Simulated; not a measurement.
# MoPt2 (Immm): notebook

Runs on MoPt2. Level: LDA. Tasks: single point, equation of state.

Program: an electronic-structure code. These are calculated values, not measurements. Logs are shortened: lines on timing, memory, paths and dates and some standing lists are left out, and cuts for length are marked.

## (1) Starting point

The structure is orthorhombic, space group Immm (No. 71). Conventional cell: a = 2.748 Å, b = 3.915 Å, c = 8.238 Å, α = 90.00°, β = 90.00°, γ = 90.00°. Around Pt (site symmetry mm2) lie 3 Pt at 2.42 to 2.75 Å and 4 Mo at 2.68 Å. Around Mo (site symmetry mmm) lie 10 Pt at 2.68 to 2.91 Å and 2 Mo at 2.75 Å.

## (2) Single point, LDA, 13.89 Å³/atom (volume scaled by 0.94)

The input, input.yaml:

```yaml
crystal:
  lattice:
    - [-1.3459513134, 1.9175398078, 4.0349151818]
    - [1.3459513134, -1.9175398078, 4.0349151818]
    - [1.3459513134, 1.9175398078, -4.0349151818]
  atoms:
    - { symbol: Pt, position: [0.353, 0.353, 0.0] }
    - { symbol: Pt, position: [0.647, 0.647, 0.0] }
    - { symbol: Mo, position: [0.0, 0.0, 0.0] }
hamiltonian:
  xc: lda
  pseudopotentials: { kind: paw }
kpoints:
  mp_grid: { grid: [12, 12, 12] }
scf:
  occupations: { method: fermi_dirac, width: 0.05 }
output:
  forces: true
  stress: true
  eigenvalues: true
```

Potentials or basis: built-in PAW.

Run with:

```console
> dft run input.yaml --threads 2 --pin off --max-ram 5632MiB --backend cpu --events-out ev --progress --plain --runs-dir out
```

Output:

```text
Warning: RAYON_NUM_THREADS=2 ignored (pool sized by the plan → 2); use --threads N
basis.fft_grid_basis auto: the FFT boxes are laid along the combinations [[1, 0, 1], [0, 1, 1], [0, 0, 1]] of the cell's own vectors, 3.835, 2.692 and 4.666 Å long. The dense box has 27×18×32 points. Along the cell's own vectors, as sized, it would have 32×32×32, 2.11 times as many. Of the 8 symmetry operations that the crystal satisfies within crystal.symmetry.tolerance (time reversal apart; of a slab, those that keep its plane) the dense box along the cell's own vectors carries 8, and the one as laid loses 6 of those. basis.fft_grid_basis: typed keeps the cell's own vectors: state it where this run's energies or levels are differenced outside the engine with another run's, or held beside a run that keeps those vectors.
Engine: dft, aarch64-unknown-linux-gnu
Pseudopotentials: kind: paw
Pseudopotential: Pt, paw, valence charge 18, recommended cutoff 420 eV (normal), Pt.paw
Pseudopotential: Mo, paw, valence charge 14, recommended cutoff 420 eV (normal), Mo.paw
Functional definition: SPW92
  exchange = slater_x
  correlation = pw_c
Crystal: 3 atoms, lattice volume = 41.655 Å³
Basis set: ecut = 420 eV, 819 PW (Γ), FFT grids on a1+a3, a2+a3, a3
Bands: 30, of which v1, the nominal top of the filled ones, is band 25 counted from 1 (24 counted from 0)
Symmetry: 8 space group operations
Space group: Immm (ITA 71), of the structure as read, at distance tolerance 3.5e-5 Å
k-points: 280 of 1728
Non-local potential: Pt, projectors of the file, l = 0: 3, l = 1: 2, l = 2: 2, l = 3: 1
Non-local potential: Mo, projectors of the file, l = 0: 3, l = 1: 2, l = 2: 2, l = 3: 1
PAW form: soft (Blöchl's): semilocal exchange-correlation on the pseudo side does not see the compensation charge
PAW frozen core: Pt, regenerated for the run's functional, and the local potential with it (the file was generated under x = pbe(κ = 0.804, μ = 0.2195149727645171), c = pbe(β = 0.06672455060314922))
PAW frozen core: Mo, regenerated for the run's functional, and the local potential with it (the file was generated under x = pbe(κ = 0.804, μ = 0.2195149727645171), c = pbe(β = 0.06672455060314922))
PAW one-centre angular grid: Pt, 590 points (default); XC on 64 Gauss nodes
PAW one-centre angular grid: Mo, 590 points (default); XC on 64 Gauss nodes
Initial density: superposition of atomic densities (neutral atoms: chi_scale 0, normalization atom), corrected by the library's trained network
Initial wavefunctions: pseudopotential atomic-orbital guess
Functional: x = slater, c = lda
SCF iter   1: F=—  HF=-29333.232422 eV  |F-HF|=—  |Δ(HF+E_count)|=         —  Δρ=9.22e-3  dr2=2.58e-2  ethr=1.77e-3  ⟨swp⟩=6.0  Hψ=32289  notcnv=0
preconditioner: auto → Kerker (q_TF=auto, 2.813 Å⁻¹)  [metal: Δε(μ)=0.018 eV  Ē_g=7.140 eV  σ=0.050 eV  W_gap=0.09  n_scr=10 (ndim 8)  ℏωp=29.3 eV  f_vac=0.000  D(μ)=1.68/eV (n_scr^D=10)]
SCF iter   2: F=—  HF=-29333.231107 eV  |F-HF|=—  |Δ(HF+E_count)|=   1.32e-3  Δρ=5.11e-3  dr2=8.66e-3  ethr=5.16e-5  ⟨swp⟩=1.8  Hψ=11414  notcnv=0
SCF iter   3: F=—  HF=-29333.229784 eV  |F-HF|=—  |Δ(HF+E_count)|=   1.32e-3  Δρ=4.87e-4  dr2=1.10e-4  ethr=1.73e-5  ⟨swp⟩=2.3  Hψ=11207  notcnv=0
SCF iter   4: F=—  HF=-29333.229762 eV  |F-HF|=—  |Δ(HF+E_count)|=   2.10e-5  Δρ=1.04e-4  dr2=5.48e-6  ethr=2.20e-7  ⟨swp⟩=2.3  Hψ=12111  notcnv=0
SCF iter   5: F=—  HF=-29333.229756 eV  |F-HF|=—  |Δ(HF+E_count)|=   6.50e-6  Δρ=2.23e-5  dr2=1.97e-7  ethr=1.10e-8  ⟨swp⟩=2.3  Hψ=12359  notcnv=0
SCF iter   6: F=-29333.229756 eV  HF=-29333.229756 eV  |F-HF|=1.46e-9  |Δ(HF+E_count)|=   2.92e-8  Δρ=4.05e-6  dr2=4.06e-9  ethr=2.00e-10  ⟨swp⟩=5.0  Hψ=30719  notcnv=0
SCF 1 converged in 6 iterations: F = -29333.229756 eV  dr2 = 4.06e-9
SCF converged after 6 iterations
Free energy (F): -29333.229756 eV
Harris-Foulkes:  -29333.229756 eV  (|F-HF|=1.46e-9)
Internal energy: -29333.215700 eV  (E = F + TS)
E sigma→0 (E₀):  -29333.222728 eV
Entropy (-TS):   -0.014056 eV (-4.685 meV/atom)
Fermi energy:    25.338842 eV
--- Per-component energies (eV) ---
  E_band       = -220.656144
  E_kinetic    = 1734.142937
  E_local      = -3578.525523  (includes V_loc(G=0)·N_el)
  E_nonlocal   = 560.017482
  E_hartree    = 1323.365102
  E_xc         = -710.199472
  E_vxc        = -843.241333  (∫ρ·V_xc dr)
  E_paw        = -21445.952781  (= ΣΔE_a)
  E_vpaw       = -739.782065  (= ΣTr[D̂ρ^β])
  E_aug_tail   = 0.000370  (compensation charges beyond the density's cutoff)
  E_ewald      = -7217.464371
  E_core_change = 1.400555  (= ΣΔE_core)
  E_smearing   = -0.014056  (= −TS)
  E_closure    = -0.000000  (closes the sum)
  Σ components = -29333.229756   (vs F -29333.229756, Δ=0.00e0)
--- Forces (eV/Å), atoms counted from 1 ---
  atom   1  Pt     0.00000000     0.00000000    -6.08405382
  atom   2  Pt     0.00000000     0.00000000     6.08405382
  atom   3  Mo     0.00000000     0.00000000    -0.00000000
  max |Σ_I F_I| component: 8.88e-16 eV/Å
--- Stress (GPa, compression-positive) ---
       18.946368       0.000000       0.000000
        0.000000      22.663139       0.000000
        0.000000       0.000000      48.088939
  P = ⅓ Tr σ = 29.8995 GPa (298.995 kbar)
--- Band table (eV; the first three rows and the last of 280) ---
  k-point 0: bands = ["-74.0201", "-73.9595", "-35.9176", "-28.5942", "-28.1922", "-28.1357", "-27.9100", "-27.8977", "-27.8862", "-10.1586", "-10.0963", "-9.4859", "14.8286", "18.5739", "18.7377", "19.6775", "20.1668", "20.6172", "20.9999", "21.1909", "21.8871", "22.1603", "23.1126", "23.4853", "23.6849", "24.4644", "26.4132", "27.8853", "30.7846", "31.8496"]
  k-point 1: bands = ["-74.0185", "-73.9589", "-35.9090", "-28.5907", "-28.1871", "-28.1355", "-27.9350", "-27.9234", "-27.8819", "-10.1549", "-10.0856", "-9.5645", "15.1351", "18.7610", "18.9397", "19.6041", "20.1125", "20.2474", "20.9338", "21.1308", "21.6726", "22.4234", "22.6154", "23.4104", "24.4750", "24.5880", "26.3688", "27.8210", "31.2200", "32.0050"]
  k-point 2: bands = ["-74.0141", "-73.9570", "-35.8851", "-28.5797", "-28.1730", "-28.1376", "-28.0031", "-27.9824", "-27.8811", "-10.1423", "-10.0581", "-9.7743", "15.9471", "18.9491", "19.3689", "19.4528", "19.8608", "19.9940", "20.7982", "20.9753", "21.6120", "22.1009", "23.1694", "23.3522", "24.8303", "24.8642", "26.4666", "27.4462", "31.8748", "32.5860"]
  k-point 279: bands = ["-74.0071", "-73.9726", "-35.9204", "-28.5001", "-28.2680", "-28.0589", "-27.9778", "-27.9605", "-27.8469", "-10.1544", "-10.1098", "-9.4844", "16.9362", "17.4693", "17.5798", "18.3292", "19.0881", "20.6902", "21.4849", "21.8458", "22.1035", "22.3912", "23.3982", "24.0177", "24.6052", "26.6284", "26.6600", "27.1826", "27.5524", "28.2558"]
```

Run time: 7.6 s. Hardware: 2 threads of Arm Neoverse V1, shared host; peak memory 0.51 GiB.

Results:

```
Free energy            : -29333.2298 eV
Pressure               : 29.9 GPa
Largest force          : 6.084 eV/Å
Band gap on the k mesh : none (metal or under the smearing width)
```

Caveat: the PAW data sets come from PBE, with cores solved anew for the run's functional, which leaves a small shift of forces and pressure; forces of over 1 eV/Å show positions far from the minimum, so gaps and moduli don't describe the material at rest.

## (3) Single point, LDA, 14.18 Å³/atom (volume scaled by 0.96)

Changes to input.yaml since step 2:

```diff
@@ -2,5 +2,5 @@
   lattice:
-    - [-1.3459513134, 1.9175398078, 4.0349151818]
-    - [1.3459513134, -1.9175398078, 4.0349151818]
-    - [1.3459513134, 1.9175398078, -4.0349151818]
+    - [-1.3554301561, 1.9310440542, 4.0633310137]
+    - [1.3554301561, -1.9310440542, 4.0633310137]
+    - [1.3554301561, 1.9310440542, -4.0633310137]
   atoms:
@@ -20 +20,5 @@
   eigenvalues: true
+  write_density: true
+  write_potential: true
+  elf: true
+  volumetric_format: npy
```

Potentials or basis: built-in PAW.

Run with:

```console
> dft run input.yaml --threads 2 --pin off --max-ram 5632MiB --backend cpu --events-out ev --progress --plain --runs-dir out
```

Run time: 12 s. Hardware: 2 threads of Arm Neoverse V1, shared host; peak memory 0.52 GiB.

Results (log left out):

| Quantity | Value |
| --- | --- |
| Free energy | -29333.3700 eV |
| Pressure | 21.0 GPa |
| Largest force | 5.611 eV/Å |
| Band gap on the k mesh | none (metal or under the smearing width) |

Caveat: the PAW data sets come from PBE, with cores solved anew for the run's functional, which leaves a small shift of forces and pressure; forces of over 1 eV/Å show positions far from the minimum, so gaps and moduli don't describe the material at rest.

## (4) Single point, LDA, 14.48 Å³/atom (volume scaled by 0.98)

Changes to input.yaml since step 3:

```diff
@@ -2,5 +2,5 @@
   lattice:
-    - [-1.3554301561, 1.9310440542, 4.0633310137]
-    - [1.3554301561, -1.9310440542, 4.0633310137]
-    - [1.3554301561, 1.9310440542, -4.0633310137]
+    - [-1.3647782456, 1.9443620203, 4.0913548717]
+    - [1.3647782456, -1.9443620203, 4.0913548717]
+    - [1.3647782456, 1.9443620203, -4.0913548717]
   atoms:
```

Run with:

```console
> dft run input.yaml --threads 2 --pin off --max-ram 5632MiB --backend cpu --events-out ev --progress --plain --runs-dir out
```

Wall time 12 s (2 threads of Arm Neoverse V1, shared host); peak memory 0.52 GiB.

Results (log left out):

* Free energy: -29333.4636 eV
* Pressure: 13.0 GPa
* Largest force: 5.169 eV/Å
* Band gap on the k mesh: none (metal or under the smearing width)

Caveat: the PAW data sets come from PBE, with cores solved anew for the run's functional, which leaves a small shift of forces and pressure; forces of over 1 eV/Å show positions far from the minimum, so gaps and moduli don't describe the material at rest.

## (5) Single point, LDA, 14.77 Å³/atom

The input, input.yaml:

```yaml
crystal:
  lattice:
    - [-1.374, 1.9575, 4.119]
    - [1.374, -1.9575, 4.119]
    - [1.374, 1.9575, -4.119]
  atoms:
    - { symbol: Pt, position: [0.353, 0.353, 0.0] }
    - { symbol: Pt, position: [0.647, 0.647, 0.0] }
    - { symbol: Mo, position: [0.0, 0.0, 0.0] }
hamiltonian:
  xc: lda
  pseudopotentials: { kind: paw }
kpoints:
  mp_grid: { grid: [12, 12, 12] }
scf:
  occupations: { method: fermi_dirac, width: 0.05 }
output:
  forces: true
  stress: true
  eigenvalues: true
```

Run with:

```console
> dft run input.yaml --threads 2 --pin off --max-ram 5632MiB --backend cpu --events-out ev --progress --plain --runs-dir out
```

Run time: 8.1 s. Hardware: 2 threads of Arm Neoverse V1, shared host; peak memory 0.52 GiB.

It converged, with:

```yaml
Free_energy: -29333.5156 eV
Pressure: 5.9 GPa
Largest_force: 4.757 eV/Å
Band_gap_on_the_k_mesh: none (metal or under the smearing width)
```

Caveat: the PAW data sets come from PBE, with cores solved anew for the run's functional, which leaves a small shift of forces and pressure; forces of over 1 eV/Å show positions far from the minimum, so gaps and moduli don't describe the material at rest.

## (6) Single point, LDA, 15.07 Å³/atom (volume scaled by 1.02)

Changes to input.yaml since step 5:

```diff
@@ -2,5 +2,5 @@
   lattice:
-    - [-1.374, 1.9575, 4.119]
-    - [1.374, -1.9575, 4.119]
-    - [1.374, 1.9575, -4.119]
+    - [-1.3830996029, 1.970463954, 4.1462789407]
+    - [1.3830996029, -1.970463954, 4.1462789407]
+    - [1.3830996029, 1.970463954, -4.1462789407]
   atoms:
```

Potentials or basis: built-in PAW.

Run with:

```console
> dft run input.yaml --threads 2 --pin off --max-ram 5632MiB --backend cpu --events-out ev --progress --plain --runs-dir out
```

Wall time 8.1 s (2 threads of Arm Neoverse V1, shared host); peak memory 0.52 GiB.

Results (log left out):

```
Free energy            : -29333.5307 eV
Pressure               : -0.4 GPa
Largest force          : 4.371 eV/Å
Band gap on the k mesh : none (metal or under the smearing width)
```

Caveat: the PAW data sets come from PBE, with cores solved anew for the run's functional, which leaves a small shift of forces and pressure; forces of over 1 eV/Å show positions far from the minimum, so gaps and moduli don't describe the material at rest.

## (7) Single point, LDA, 15.36 Å³/atom (volume scaled by 1.04)

Changes to input.yaml since step 6:

```diff
@@ -2,5 +2,5 @@
   lattice:
-    - [-1.3830996029, 1.970463954, 4.1462789407]
-    - [1.3830996029, -1.970463954, 4.1462789407]
-    - [1.3830996029, 1.970463954, -4.1462789407]
+    - [-1.3920810208, 1.983259533, 4.1732035843]
+    - [1.3920810208, -1.983259533, 4.1732035843]
+    - [1.3920810208, 1.983259533, -4.1732035843]
   atoms:
@@ -20 +20,5 @@
   eigenvalues: true
+  write_density: true
+  write_potential: true
+  elf: true
+  volumetric_format: npy
```

Run with:

```console
> dft run input.yaml --threads 2 --pin off --max-ram 5632MiB --backend cpu --events-out ev --progress --plain --runs-dir out
```

Wall time 14 s (2 threads of Arm Neoverse V1, shared host); peak memory 0.54 GiB.

The run converged. Its results:

```
Free energy            : -29333.5129 eV
Pressure               : -6.0 GPa
Largest force          : 4.011 eV/Å
Band gap on the k mesh : none (metal or under the smearing width)
```

Caveat: the PAW data sets come from PBE, with cores solved anew for the run's functional, which leaves a small shift of forces and pressure; forces of over 1 eV/Å show positions far from the minimum, so gaps and moduli don't describe the material at rest.

## (8) Single point, LDA, 15.66 Å³/atom (volume scaled by 1.06)

Changes to input.yaml since step 7:

```diff
@@ -2,5 +2,5 @@
   lattice:
-    - [-1.3920810208, 1.983259533, 4.1732035843]
-    - [1.3920810208, -1.983259533, 4.1732035843]
-    - [1.3920810208, 1.983259533, -4.1732035843]
+    - [-1.400948018, 1.9958920999, 4.1997852156]
+    - [1.400948018, -1.9958920999, 4.1997852156]
+    - [1.400948018, 1.9958920999, -4.1997852156]
   atoms:
```

Run with:

```console
> dft run input.yaml --threads 2 --pin off --max-ram 5632MiB --backend cpu --events-out ev --progress --plain --runs-dir out
```

Run time: 14 s. Hardware: 2 threads of Arm Neoverse V1, shared host; peak memory 0.55 GiB.

The run converged. Its results:

| Quantity | Value |
| --- | --- |
| Free energy | -29333.4657 eV |
| Pressure | -11.0 GPa |
| Largest force | 3.674 eV/Å |
| Band gap on the k mesh | none (metal or under the smearing width) |

Caveat: the PAW data sets come from PBE, with cores solved anew for the run's functional, which leaves a small shift of forces and pressure; forces of over 1 eV/Å show positions far from the minimum, so gaps and moduli don't describe the material at rest.

## (9) Equation of state, LDA

Potentials or basis: built-in PAW.

No new run: the results of the series are fitted here.

What came out:

- Equilibrium volume: 15.05 Å³/atom
- Bulk modulus at fixed shape and positions: 305 GPa
- Pressure derivative of the bulk modulus: 4.9

Energy against volume, from the lowest point:
| volume (Å³/atom) | energy (meV/atom) |
| --- | --- |
| 13.885 | 100.32 |
| 14.180 | 53.58 |
| 14.476 | 22.38 |
| 14.771 | 5.02 |
| 15.067 | 0.00 |
| 15.362 | 5.95 |
| 15.658 | 21.66 |

Caveat: the cell was scaled at fixed shape and fractional positions, which overstates the stiffness of a crystal with free parameters, most of all of layers and chains. The run has no spin-orbit coupling, so splittings on Pt are missing.
